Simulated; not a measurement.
The system is TaN.

```
Ta N
1.0
     3.05000    0.00000    0.00000
    -1.52500    2.64138    0.00000
     0.00000    0.00000    4.94000
Ta N
2 2
Direct
  0.33333 0.66667 0.00000
  0.66667 0.33333 0.50000
  0.33333 0.66667 0.38500
  0.66667 0.33333 0.88500
```

| Quantity | Value |
| --- | --- |
| Program | unnamed code |
| Task | relaxation of cell and atoms |
| Functional | r2SCAN |
| Potentials or basis | built-in PAW |
| Cutoff | 500 eV (not typed: the program's choice for these potentials) |
| k mesh | 10 × 10 × 6 |
| Occupations | fermi-dirac, width 0.05 eV |
| Spin | no spin polarisation |
| Hubbard terms | Ta d U = 1 eV |

At the start: volume 9.95 Å³/atom.

How do energy, volume and symmetry change on relaxing?

It ends after 13 steps and the volume is 12.99 Å³/atom (+30.5 %); space group P6_3mc (No. 186, to 0.05 Å).

The path:
| step | energy change (eV) | largest force (eV/Å) | volume (Å³) |
| --- | --- | --- | --- |
| 1 | 0.0000 | 2.4568 | 39.80 |
| 2 | -3.4768 | 1.8139 | 45.73 |
| 3 | -4.6115 | 1.3998 | 49.40 |
| 4 | -5.1463 | 0.6720 | 51.73 |
| 5 | -5.4013 | 0.1070 | 52.69 |
| 6 | -5.4614 | 0.1848 | 52.48 |
| 7 | -5.4703 | 0.0128 | 51.84 |
| 8 | -5.4703 | 0.0076 | 51.87 |
| 9 | -5.4703 | 0.0042 | 51.85 |
| 10 | -5.4703 | 0.0000 | 51.86 |
| 11 | -5.5073 | 0.0007 | 51.86 |
| 12 | -5.5084 | 0.0026 | 51.95 |
| 13 | -5.5084 | 0.0026 | 51.95 |

Final structure:
```cif
data_structure
_symmetry_space_group_name_H-M 'P 1'
_symmetry_Int_Tables_number 1
_cell_length_a 3.1353
_cell_length_b 3.1353
_cell_length_c 6.1022
_cell_angle_alpha 90.000
_cell_angle_beta 90.000
_cell_angle_gamma 120.000
_cell_volume 51.95
loop_
_atom_site_label
_atom_site_type_symbol
_atom_site_fract_x
_atom_site_fract_y
_atom_site_fract_z
_atom_site_occupancy
Ta1 Ta 0.33333 0.66667 0.03159 1
Ta2 Ta 0.66667 0.33333 0.53159 1
N1 N 0.33333 0.66667 0.35341 1
N2 N 0.66667 0.33333 0.85341 1
```

Caveat: the electronic state changed during the relaxation; the volume moved by over 15 %; the plane-wave basis is chosen anew once the cell has moved, so the energies of steps on either side of that aren't comparable; U without spin polarisation on a metal has little footing; the PAW data sets come from PBE, with cores solved anew for the run's functional, which leaves a small shift of forces and pressure.

The r2SCAN+U cell relaxation behind this (4 atoms in its input) took 71 s of wall time on 2 threads of Arm Neoverse V2, with a peak memory of 0.57 GiB. The command was `dft run input.yaml --threads 2 --pin off --max-ram 5632MiB --backend cpu --events-out ev --progress --plain --runs-dir out`. The host was shared, and the program was a development build.
